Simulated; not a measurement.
# CaAlSiH: levels along high-symmetry lines

```
Ca Al Si H
1.0
     4.14328    0.00000    0.00000
    -2.07164    3.58819    0.00000
     0.00000    0.00000    4.69823
Ca Al Si H
1 1 1 1
Direct
  0.00000 0.00000 0.99992
  0.66667 0.33333 0.45711
  0.33333 0.66667 0.56589
  0.66667 0.33333 0.08378
```

Atoms are numbered in the order listed.

The cell is the one relaxed in the Materials Project (mp-568177), not relaxed further here; entries there can be hypothetical.

Level of theory: DFT, r2SCAN, all-electron LAPW, scalar-relativistic.

Numerical set-up: a Γ-centred 8×8×6 k mesh, Fermi–Dirac smearing of 0.02 eV, basis error target 1 meV/atom, no spin polarisation.

Points in fractions of the reciprocal vectors of this cell: Γ (0, 0, 0), M (0.5, 0, 0), K (0.333, 0.333, 0), A (0, 0, 0.5), L (0.5, 0, 0.5), H (0.333, 0.333, 0.5). The path joins them by straight lines in the order Γ–M–K–Γ–A–L–H–A–L; legs that retrace an earlier one aren't tabulated. Energies are in eV from the top of the valence band.

(1) Is there a gap, and where are the band edges?

(2) List the levels between -5 and 2.5 eV at the symmetry points.

Answers

(1) 0.60 eV, indirect from A (0, 0, 0.5) to M (0.5, 0, 0).

(2) 
Γ: -4.76, -1.90, -0.87 (×2), 1.91
M: -3.41, -1.94, -0.85, 0.60, 2.33
K: -4.21, -2.77, -0.76, 1.06
A: -0.43 (×2), 0.00, 1.69 (×2)
L: -4.91, -2.11 (×2), 1.37
H: -4.69, -3.64, -1.88, 1.83

Cost: the run behind this (4 atoms in its input) took 45 s (wall time) on one thread (processor not recorded). The program was a development build.
